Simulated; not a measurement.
Is this Ni2Ge stable against decomposition?

Method: DFT PBE, scalar-relativistic, plane waves, PAW. All cells share a 420 eV cutoff and Γ-centred k meshes spaced at most about 0.3 Å⁻¹ (about 0.25 or finer for metals, 2π included). No spin polarisation.

Energies over the elements count from the elements' standard structures at the same level, with no fitted energy shifts.

Temperature and zero-point effects are left out. A magnetic state wasn't ruled out in cells without spin, among them Ni2Ge P6_3/mmc.

The competitors are the elements and 8 reference phases of this chemical system (from databases or known types: Ni19Ge12, Ni2Ge, Ni3Ge, Ni5Ge3, Ni7Ge4, NiGe, NiGe2, NiGe3), relaxed at the same level; other known phases may be missing.

The candidate was reached from: a cell proposed by chemical analogy.

```cif
data_structure
_symmetry_space_group_name_H-M 'P 1'
_symmetry_Int_Tables_number 1
_cell_length_a 4.0276
_cell_length_b 4.0276
_cell_length_c 5.1010
_cell_angle_alpha 90.000
_cell_angle_beta 90.000
_cell_angle_gamma 120.000
_cell_volume 71.66
loop_
_atom_site_label
_atom_site_type_symbol
_atom_site_fract_x
_atom_site_fract_y
_atom_site_fract_z
_atom_site_occupancy
Ni1 Ni 0.66667 0.33333 0.25000 1
Ni2 Ni 0.33333 0.66667 0.75000 1
Ni3 Ni 0.00000 0.00000 0.00000 1
Ni4 Ni 0.00000 0.00000 0.50000 1
Ge1 Ge 0.66667 0.33333 0.75000 1
Ge2 Ge 0.33333 0.66667 0.25000 1
```

**Question.** Is it stable, and against what?

**Answer.** Not stable. Its formation energy is -0.269 eV/atom. The lowest competing mixture at this composition is this:

| phase | space group | source | share of atoms | ΔE_f (eV/atom) |
| --- | --- | --- | --- | --- |
| Ni3Ge | Pm-3m (No. 221) | Materials Project | 0.3333 | -0.285 |
| Ni5Ge3 | C2/c (No. 15) | Materials Project | 0.6667 | -0.309 |

The mixture lies at -0.301 eV/atom, and the candidate lies 32 meV/atom above it. The same end was reached from a Materials Project cell. Checks: imaginary modes on a 2×2×1 q mesh (to 41i cm⁻¹). So it is a saddle point, neither stable nor metastable. It has the Ni2In type.
